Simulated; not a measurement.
Ta2N:

```xyz
3
Lattice="3.1129 0.0000 0.0000 -1.5564 2.6958 0.0000 0.0000 0.0000 4.8698" Properties=species:S:1:pos:R:3 pbc="T T T"
Ta    0.0000    1.7972    1.2404
Ta    1.5564    0.8986    3.6294
N     0.0000    0.0000    0.0000
```

The cell comes from a database or a generator and needn't be the stable form of this composition.

Program: an electronic-structure code. Alike in all runs: potentials or basis all-electron LAPW, scalar-relativistic; no spin polarisation; cell as given; k mesh 10 × 10 × 6; smearing fermi-dirac 0.05 eV.

Question: Order these runs on this cell by their pressure, lowest first.
A. level PBEsol; cutoff (eV) 365; basis error allowed 0.001 eV/atom
B. level r2SCAN; cutoff (eV) 337; basis error allowed 0.002 eV/atom
C. level LDA; cutoff (eV) 337; basis error allowed 0.002 eV/atom
D. level PBE; cutoff (eV) 337; basis error allowed 0.002 eV/atom

Answer: C (-14.5 GPa), A (-9.1 GPa), B (-5.2 GPa), D (-1.2 GPa).

Time and hardware: 4 timed runs behind this (inputs of 3 atoms) took 17 to 47 s of wall time each, on 2 threads of Arm Neoverse V1 or Intel Xeon 6975P-C (Granite Rapids). The hosts were shared, and the program was a development build.
